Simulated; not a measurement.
# Zone-centre modes in HfO2

Method: DFT r2SCAN, scalar-relativistic, plane waves, PAW. Settings: plane waves to 500 eV, k-mesh 6×6×6 (Γ-centred), Gaussian smearing 0.05 eV. Spin–orbit coupling is left out, which can shift energies with elements as heavy as these. No spin polarisation.

The starting cell (relaxed at this level; this form isn't the usual structure):

```
CELL_PARAMETERS angstrom
3.57682 0.00000 0.00000
0.00000 3.57682 0.00000
0.00000 0.00000 5.20267
ATOMIC_POSITIONS crystal
Hf 0.50000 0.50000 0.50000
Hf 0.00000 0.00000 0.00000
O 0.00000 0.50000 0.69616
O 0.50000 0.00000 0.80384
O 0.50000 0.00000 0.30384
O 0.00000 0.50000 0.19616
```

Harmonic modes by finite displacements of 0.02 Å, without the LO–TO term.

Question: At this geometry, is the structure stable against these modes?

Answer: Yes: no mode is imaginary beyond 10 cm⁻¹, and only the three translations lie near zero.

Question: List the wavenumbers in cm⁻¹.

Answer: 0, 0, 0, 60, 60, 102, 102, 222, 314, 319, 447, 447, 465, 465, 604, 662, 676, 676.

Cost: 1 run of about 5.3 core-minutes, on Intel Xeon Platinum 8259CL (Skylake/Cascade Lake) (shared hosts).